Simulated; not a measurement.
ZrO2: a vibration from a frozen displacement

Level of theory: DFT r2SCAN, scalar-relativistic, plane waves, PAW. Cutoff 500 eV, Γ-centred 6×6×6 k-points, Gaussian smearing of 0.05 eV. No spin polarisation. Energies are free energies at this smearing, counted from the undisturbed cell; pressure is positive in compression.

Zero of the scan (as given, not relaxed at this level; it stands at 3.0 GPa; this fluorite-type form isn't the usual structure):

```yaml
crystal:
  lattice:
    - [5.07000, 0.00000, 0.00000]
    - [0.00000, -5.07000, 0.00000]
    - [0.00000, 0.00000, -5.07000]
  atoms:
    - { symbol: Zr, position: [0.00000, 0.50000, 0.50000] }
    - { symbol: Zr, position: [0.50000, 0.00000, 0.50000] }
    - { symbol: Zr, position: [0.50000, 0.50000, 0.00000] }
    - { symbol: Zr, position: [0.00000, 0.00000, 0.00000] }
    - { symbol: O, position: [0.25000, 0.25000, 0.25000] }
    - { symbol: O, position: [0.75000, 0.75000, 0.25000] }
    - { symbol: O, position: [0.75000, 0.25000, 0.75000] }
    - { symbol: O, position: [0.25000, 0.75000, 0.75000] }
    - { symbol: O, position: [0.75000, 0.75000, 0.75000] }
    - { symbol: O, position: [0.25000, 0.25000, 0.75000] }
    - { symbol: O, position: [0.25000, 0.75000, 0.25000] }
    - { symbol: O, position: [0.75000, 0.25000, 0.25000] }
```

Atom 5 (O) is moved by x along the Cartesian unit vector (1.000, 0.000, 0.000); the cell and all other atoms stay fixed. The cell's volume is 130.32 Å³; the moved atoms weigh 15.999 u together and the others 476.889 u. Some rows repeat others by symmetry and weren't run.

| x (Å) | ΔE (meV/cell) | total force on the moved atoms along the move (eV/Å) | pressure (GPa) |
| --- | --- | --- | --- |
| -0.3000 | 565.54 | 3.8569 | 4.9005 |
| -0.2700 | 456.08 | 3.4418 | 4.5421 |
| -0.2400 | 358.94 | 3.0359 | 4.2207 |
| -0.2100 | 273.85 | 2.6381 | 3.9366 |
| -0.1800 | 200.58 | 2.2477 | 3.6899 |
| -0.1500 | 138.93 | 1.8634 | 3.4812 |
| -0.1200 | 88.73 | 1.4844 | 3.3101 |
| -0.0600 | 22.12 | 0.7380 | 3.0817 |
| 0.0000 | 0.00 | 0.0000 | 3.0052 |
| 0.0600 | 22.12 | -0.7380 | 3.0817 |
| 0.1200 | 88.73 | -1.4844 | 3.3101 |
| 0.1500 | 138.93 | -1.8634 | 3.4812 |
| 0.1800 | 200.58 | -2.2477 | 3.6899 |
| 0.2100 | 273.85 | -2.6381 | 3.9366 |
| 0.2400 | 358.94 | -3.0359 | 4.2207 |
| 0.2700 | 456.08 | -3.4418 | 4.5421 |
| 0.3000 | 565.54 | -3.8569 | 4.9005 |

Problem. What frequency belongs to this motion?

Solution. The force constant is k = −dF/dx = 12.300 eV/Å², from the parabola through x = -0.0600, 0 and 0.0600. In every cell the moved atoms swing against the rest, so the mass is μ = m₁m₂/(m₁ + m₂) = 15.480 u, and ν̃ = 521.5 cm⁻¹ × √(|k|/μ) = 465 cm⁻¹, at this cell's pressure of 3.0 GPa. The pattern needn't be a normal mode: ν̃² is then a weighted mean of the squared nonzero frequencies at the zone centre of this cell, taken without macroscopic field, so it lies between the lowest and the highest of them.

Problem. How far does the harmonic law reach?

Solution. At x = -0.300 Å, kx²/2 = 553.50 meV against the computed 565.54 meV (+2.2 %): the well is still close to harmonic there.

Problem. The pressure changes with x². What does that say about the frequency under compression?

Solution. With E = k(V)x²/2, k ∝ V^(−2γ) and x scaling with the cell as V^(1/3), P − P0 = −∂E/∂V = (2γ − 2/3) ΔE/V. At x = 0.1200 Å, V(P − P0) = 130.32 × 0.30486 / 160.2 eV = 247.98 meV and ΔE = 88.73 meV, so γ = 1/3 + V(P − P0)/(2ΔE) = 1.73. This is the Grüneisen parameter of the motion under uniform scaling of the cell: shrinking the cell evenly by 1 % in volume raises the frequency by about 1.73 %.

Displacing a single oxygen meets a firm, single-well restoring force that stiffens slightly at large amplitude. The oxygen sits in a tetrahedron of Zr ions, and a move along a cube axis brings it closer to two of them and takes it away from the other two. Short-range repulsion rises steeply on the closing side, which probably outweighs the softening on the opening side and also accounts for the added pressure and the positive Grüneisen parameter of 1.73. The equal energies at ±x follow from the site symmetry.

The positive curvature doesn't show that the cubic form is dynamically stable. Cubic zirconia is known for a zone-boundary instability in which neighbouring oxygen columns shift in opposite directions, leading to the tetragonal phase. That mode folds to the zone centre of this cell, so the single-atom move contains it, but mixed with stiffer modes that can hide a negative squared frequency. Testing for it would take the concerted oxygen displacement.

Time and hardware: 10 of the runs behind this (r2SCAN single point; inputs of 12 atoms) took 8 to 36 s of wall time each (median 28 s), on 2 threads of virtual AMD Turin (Zen 5). Launch command: `dft run input.yaml --threads 2 --pin off --max-ram 5120MiB --backend cpu --events-out ev --progress --plain --runs-dir out`. The hosts were shared, and the program was a development build.
